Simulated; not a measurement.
Orbital-resolved density of states of In2Pt

```
CELL_PARAMETERS angstrom
0.00000 3.20565 3.20565
3.20565 0.00000 3.20565
3.20565 3.20565 0.00000
ATOMIC_POSITIONS crystal
In 0.25000 0.25000 0.25000
In 0.75000 0.75000 0.75000
Pt 0.00000 0.00000 0.00000
```

Atom numbers follow the list: In1, In2, Pt3.

The cell is the one relaxed in the Materials Project (mp-22682), not relaxed further here; entries there can be hypothetical.

Spin–orbit coupling is left out, though it moves levels of the heavy atoms by tenths of an eV or more.

All numbers below come from DFT, r2SCAN, all-electron LAPW, scalar-relativistic.

Settings: a Γ-centred 11×11×11 k mesh, Fermi–Dirac smearing of 0.03 eV, basis error target 0.5 meV/atom, no spin polarisation.

States per eV for one atom of each kind, in 0.4 eV bins named by their centres, from the Fermi level, projected on a minimal set of Löwdin-orthogonalised atomic shells; orbitals are real harmonics on the Cartesian axes, equal curves share a column, and empty bins are left out, as is all above 6.2 eV, near the top of the computed bands.

Pt3 5d:

```
# E all dz2=dx2-y2 dxz=dyz=dxy
-8.7 0.01 0.00 0.00
-8.3 0.02 0.00 0.01
-7.9 0.04 0.00 0.01
-7.5 0.06 0.00 0.02
-7.1 0.06 0.00 0.02
-6.7 0.07 0.00 0.02
-6.3 0.08 0.00 0.02
-5.9 0.60 0.00 0.20
-5.5 0.81 0.01 0.27
-5.1 0.47 0.03 0.14
-4.7 0.38 0.07 0.08
-4.3 1.66 0.31 0.35
-3.9 3.82 0.47 0.96
-3.5 2.91 0.45 0.67
-3.1 7.30 2.48 0.78
-2.7 1.88 0.46 0.32
-2.3 0.49 0.12 0.09
-1.9 0.49 0.08 0.11
-1.5 0.38 0.05 0.09
-1.1 0.34 0.06 0.07
-0.7 0.35 0.08 0.06
-0.3 0.27 0.06 0.05
0.1 0.22 0.04 0.05
0.5 0.16 0.03 0.04
0.9 0.13 0.02 0.03
1.3 0.09 0.01 0.02
1.7 0.07 0.01 0.02
2.1 0.12 0.00 0.04
2.5 0.12 0.01 0.04
2.9 0.14 0.01 0.04
3.3 0.17 0.01 0.05
3.7 0.11 0.01 0.03
4.1 0.06 0.01 0.01
4.5 0.07 0.01 0.02
4.9 0.11 0.01 0.03
5.3 0.13 0.01 0.04
5.7 0.09 0.01 0.02
```

In1 5p:

```
# E all pz=px=py
-9.9 0.01 0.00
-9.5 0.03 0.01
-9.1 0.06 0.02
-8.7 0.07 0.02
-8.3 0.09 0.03
-7.9 0.13 0.04
-7.5 0.13 0.04
-7.1 0.11 0.04
-6.7 0.08 0.03
-6.3 0.09 0.03
-5.9 0.26 0.09
-5.5 0.14 0.05
-5.1 0.11 0.04
-4.7 0.14 0.05
-4.3 0.34 0.11
-3.9 0.49 0.16
-3.5 0.31 0.10
-3.1 0.19 0.06
-2.7 0.17 0.06
-2.3 0.13 0.04
-1.9 0.19 0.06
-1.5 0.23 0.08
-1.1 0.30 0.10
-0.7 0.37 0.12
-0.3 0.36 0.12
0.1 0.35 0.12
0.5 0.33 0.11
0.9 0.32 0.11
1.3 0.28 0.09
1.7 0.18 0.06
2.1 0.15 0.05
2.5 0.15 0.05
2.9 0.21 0.07
3.3 0.39 0.13
3.7 0.28 0.09
4.1 0.14 0.05
4.5 0.20 0.07
4.9 0.42 0.14
5.3 0.54 0.18
5.7 0.44 0.15
```

In1 5s:

```
# E all
-9.9 0.04
-9.5 0.06
-9.1 0.08
-8.7 0.09
-8.3 0.11
-7.9 0.14
-7.5 0.15
-7.1 0.14
-6.7 0.13
-6.3 0.18
-5.9 0.53
-5.5 0.28
-5.1 0.10
-4.7 0.05
-4.3 0.04
-3.9 0.03
-3.5 0.04
-3.1 0.02
-2.7 0.07
-2.3 0.05
-1.9 0.07
-1.5 0.07
-1.1 0.07
-0.7 0.07
-0.3 0.07
0.1 0.07
0.5 0.06
0.9 0.07
1.3 0.07
1.7 0.05
2.1 0.12
2.5 0.14
2.9 0.19
3.3 0.32
3.7 0.20
4.1 0.08
4.5 0.12
4.9 0.16
5.3 0.11
5.7 0.05
```

Pt3 6s:

```
# E all
-9.9 0.05
-9.5 0.07
-9.1 0.08
-8.7 0.09
-8.3 0.10
-7.9 0.12
-7.5 0.12
-7.1 0.09
-6.7 0.06
-6.3 0.03
-5.9 0.01
-5.5 0.01
-5.1 0.03
-4.7 0.05
-4.3 0.04
-3.9 0.07
-3.5 0.11
-3.1 0.14
-2.7 0.13
-2.3 0.09
-1.9 0.07
-1.5 0.06
-1.1 0.05
-0.7 0.04
-0.3 0.03
0.1 0.03
0.5 0.02
0.9 0.02
1.3 0.02
1.7 0.01
2.1 0.01
2.5 0.01
2.9 0.03
3.3 0.05
3.7 0.03
4.1 0.13
4.5 0.19
4.9 0.26
5.3 0.20
5.7 0.17
```

The run behind this (3 atoms in its input) took 74 s of wall time on one thread of Intel Xeon 6975P-C (Granite Rapids), with a peak memory of 0.84 GiB. Command: `dft run input.yaml --threads 1 --pin off --max-ram 4096MiB --backend cpu --events-out ev --progress --plain --runs-dir out`. The host was shared, so the time is rough. The program was a development build.
